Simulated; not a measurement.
Crystal: BiAu.

```
CELL_PARAMETERS angstrom
2.22316 -2.20095 0.00000
2.22316 2.20095 0.00000
-0.16568 0.00000 5.70356
ATOMIC_POSITIONS crystal
Bi 0.00000 0.00000 0.50000
Au 0.00000 0.00000 0.00000
```

The cell comes from a database or a generator and needn't be the stable form of this composition.

Base run:

| Quantity | Value |
| --- | --- |
| Program | unnamed code |
| Functional | PBE |
| Potentials or basis | all-electron LAPW, scalar-relativistic |
| Cutoff | 255 eV (chosen from the basis error) |
| Basis error allowed | 0.001 eV/atom |
| k mesh | 9 × 9 × 5 |
| Occupations | gaussian, width 0.05 eV |
| Spin | no spin polarisation |

Its results: band gap on the k mesh none (metal or under the smearing width); pressure 0.1 GPa.

**Question.** The run is repeated on the same cell with these changes: functional from PBE to RPBE; occupations from gaussian, width 0.05 eV to gaussian, width 0.02 eV. What comes out?

**Answer.** Band gap on the k mesh none (metal or under the smearing width); pressure 2.2 GPa.

Caveats: spin-orbit coupling is left out, which moves the levels of the heavy elements.

Wall times with 2 atoms in the input: PBE single point, 66 s; RPBE single point, 69 s. They ran on one thread of Intel Xeon at 2.7 GHz. Each time covers all that its run computed. The hosts were shared with other jobs. The program was a development build.
